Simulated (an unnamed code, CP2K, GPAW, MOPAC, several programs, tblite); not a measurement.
## Many methods on one cell: MgSiP2 (I-42d)

MgSiP2 (started from an entry of an open crystallographic database), relaxed with r2SCAN in the unnamed code, was computed with several methods. It is tetragonal, I-42d (No. 122); a = 5.720 Å, c = 10.201 Å in the conventional setting, 20.86 Å³ an atom. Mg has 4 P at 2.54 Å; Si has 4 P at 2.25 Å; P has 2 Si at 2.25 Å and 2 Mg at 2.54 Å. (Simulation; spin polarisation is off.)

```cif
data_structure
_symmetry_space_group_name_H-M 'I-42d'
_symmetry_Int_Tables_number 122
_cell_length_a 5.7198
_cell_length_b 5.7198
_cell_length_c 10.2009
_cell_angle_alpha 90.000
_cell_angle_beta 90.000
_cell_angle_gamma 90.000
_cell_volume 333.74
loop_
_atom_site_label
_atom_site_type_symbol
_atom_site_symmetry_multiplicity
_atom_site_Wyckoff_symbol
_atom_site_fract_x
_atom_site_fract_y
_atom_site_fract_z
_atom_site_occupancy
Mg1 Mg 4 b 0.50000 0.50000 0.00000 1
Si1 Si 4 a 0.00000 0.00000 0.00000 1
P1 P 8 d 0.20731 0.25000 0.12500 1
```

Gaps and times are for a single point on this cell; volume and bulk modulus come from each method's own relaxation or energy curve at fixed shape, which is too stiff where a cell has free coordinates or axes. Times are rough, from shared hosts (Arm Neoverse V2), and each method has its own mesh and cell size. A double dagger marks a value from a curve with shape and coordinates held. PM6 (MOPAC): levels, charges or heat of formation failed a check of plausibility, so no values are given. PM6 (MOPAC), PM7 (MOPAC), GFN1-xTB (tblite), GFN2-xTB (tblite) treat a cluster of cells at its zone centre, which samples few k points: where these miss a band edge, the gap comes out too large for that reason alone. Gaps from k meshes are read at a limited set of points (mesh, symmetry points, PBE's band edges), so each method's own least gap may be somewhat smaller. xTB and the PM methods were fitted mostly to molecules, and can miss a solid's gap by electronvolts. Minimal bases can be far off for gaps. GLLB-SC's gap includes the derivative discontinuity. d marks a direct gap, i an indirect one (no mark: not told apart), a dash a value that wasn't computed or didn't pass its checks.

| method | kind | gap (eV) | own volume (Å³/atom) | bulk modulus (GPa) | atoms computed | processor time |
| --- | --- | --- | --- | --- | --- | --- |
| light PBE (260 eV and a coarse mesh) | light plane-wave | 1.35 d | – | – | 8 | 2.3 s |
| GFN1-xTB (tblite) | tight binding | 2.01 | 20.80‡ | 83‡ | 64 | – |
| GFN2-xTB (tblite) | tight binding | 2.43 | 21.26‡ | 65‡ | 64 | – |
| PM7 (MOPAC) | semi-empirical | 3.69 | – | – | 64 | – |
| PM6 (MOPAC) | semi-empirical | – | – | – | 64 | – |
| PBE | semilocal | 1.35 d | 21.19 | 75‡ | 8 | 17 s |
| PBE/SZV (CP2K) | small basis | 2.40 d | – | – | 8 | – |
| r2SCAN | semilocal | 1.62 d | 20.86 | 83‡ | 8 | 34 s |
| PBE/DZVP (CP2K) | small basis | 1.44 d | – | – | 8 | – |
| GLLB-SC (GPAW) | model potential | 2.49 | – | – | 8 | – |

Against r2SCAN (1.62 eV) and with closed or daggered gaps left aside, the nearest gap at the points sampled is that of PBE/DZVP (CP2K) (-0.18 eV) and the farthest that of PM7 (MOPAC) (+2.07 eV). r2SCAN is only a yardstick of convenience: semilocal gaps usually lie below measured ones, which GLLB-SC and hybrids aim to mend.

Volumes against r2SCAN's: PBE +1.6 %.
